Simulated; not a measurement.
Crystal: Zr.

```
Zr
1.0
     3.23200    0.00000    0.00000
    -1.61600    2.79899    0.00000
     0.00000    0.00000    5.14700
Zr
2
Direct
  0.66667 0.33333 0.75000
  0.33333 0.66667 0.25000
```

Program: an electronic-structure code. Alike in all runs: task band structure; potentials or basis all-electron LAPW, scalar-relativistic; no spin polarisation; cell as given; k mesh 9 × 9 × 5; cutoff (eV) 174; smearing fermi-dirac 0.05 eV; basis error allowed 0.001 eV/atom.

Order these runs on this cell by their pressure, lowest first.
A. level PBEsol
B. level LDA
C. level r2SCAN

B (-6.1 GPa), A (-3.3 GPa), C (0.9 GPa).

Time and hardware: 3 timed runs behind this (inputs of 2 atoms) took 12 to 13 s of wall time each, on one thread of Arm Neoverse V1 or Arm Neoverse V2. The hosts were shared, and the program was a development build.
